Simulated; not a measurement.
# CdO: equation of state with PBE

CdO:

```
Cd O
1.0
     3.64389    0.00000    0.00000
    -1.82195    3.15571    0.00000
     0.00000    0.00000    5.72849
Cd O
2 2
Cartesian
  0.0000 2.1038 5.7208
  1.8219 1.0519 2.8566
  0.0000 2.1038 2.2126
  1.8219 1.0519 5.0768
```

Measurements of this composition are mostly on another form, of space group No. 225.

```
Program             : unnamed code
Task                : equation of state
Functional          : PBE
Potentials or basis : built-in PAW
Cutoff              : 420 eV
Density cutoff      : 1680 eV
k mesh              : 8 × 8 × 5
Occupations         : fermi-dirac, width 0.05 eV
Spin                : no spin polarisation
```

```
Equilibrium volume                        : 16.90 Å³/atom
Bulk modulus at fixed shape and positions : 93 GPa
Pressure derivative of the bulk modulus   : 4.7
```

Energy against volume, from the lowest point:
| volume (Å³/atom) | energy (meV/atom) |
| --- | --- |
| 15.480 | 40.34 |
| 15.809 | 22.77 |
| 16.139 | 10.53 |
| 16.468 | 3.10 |
| 16.797 | 0.00 |
| 17.127 | 0.70 |
| 17.456 | 4.85 |

All runs of the series together: 19 s on 2 threads of Arm Neoverse V1, on a shared host.

Caveat: the cell was scaled at fixed shape and fractional positions, which overstates the stiffness of a crystal with free parameters, most of all of layers and chains.
